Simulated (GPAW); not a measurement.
SbAs, 2 atoms in the cell. The structure is trigonal, space group R3m (No. 160). Conventional cell: a = 4.065 Å, b = 4.065 Å, c = 11.150 Å, α = 90.00°, β = 90.00°, γ = 120.00°. Around Sb (site symmetry 3m) lie 3 As at 2.73 Å. Around As (site symmetry 3m) lie 3 Sb at 2.73 Å. The cell is a database's computed one.

```yaml
Program: GPAW 26.7.0
Task: relaxation of cell and atoms
Functional: PW91
Dispersion: D3(BJ)
Potentials_or_basis: PAW data sets generated in the run's folder for this functional
Cutoff: 600 eV
Basis: pw
k_mesh: 6 × 6 × 6
Occupations: fermi-dirac, width 0.05 eV
Spin: no spin polarisation
Maxiter: 150
Optimizer: LBFGS
Fmax: 0.02 eV/Å
Max_steps: 100
```

Potentials or basis: PAW data sets generated in the run's folder for this functional, pw.

Run with:

```console
$ gpaw-setup -f GGA_X_PW91+GGA_C_PW91 As Sb
$ OMP_NUM_THREADS=1 python run.py
```

Hardware: 1 thread of Arm Neoverse V1 (shared host).

Question: How long does it take, and how much memory?

Answer: Wall time 2.2 min on 1 thread of Arm Neoverse V1, on a shared host, peak memory 0.29 GiB. Counts: scf iterations 65, plane waves 1809, bands 19, k points 32, ion steps 8.
